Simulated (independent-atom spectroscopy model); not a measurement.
**X-ray fluorescence of NbSnS₂**

Material: NbSnS₂, density 5.51 g/cm³ (from a cell in the Crystallography Open Database). Calculated with the Sherman equation for a thick sample under monochromatic light: primary fluorescence only, ideal detector. Only a fixed set of main lines is modelled (Kα, Kβ; from Sc Lℓ, Lη, Lα, Lβ1-4,6,15, Lγ1-3; from Gd Mα and Mβ, which are rough), and Siegbahn partners within 80 eV are merged at their weighted mean. Lines under 1 keV or 0.3 % are left out.

Conditions: 20.216 keV photons, incidence 45°, take-off 45° from the surface.

| energy (keV) | assignment | relative intensity | depth (μm) |
| --- | --- | --- | --- |
| 2.166 | Nb Lα1,2 | 0.40 | 1.4 |
| 16.521 | Nb Kα2 | 52.0 | 21 |
| 16.615 | Nb Kα1 | 100.0 | 21 |
| 18.617 | Nb Kβ1,3 | 28.4 | 24 |
| 18.952 | Nb Kβ2 | 4.3 | 24 |

The depth is the 1/e sampling depth of each line in this geometry.

No peak is listed for Sn, S: its lines are not excited, lie outside the range or fall under the cut.
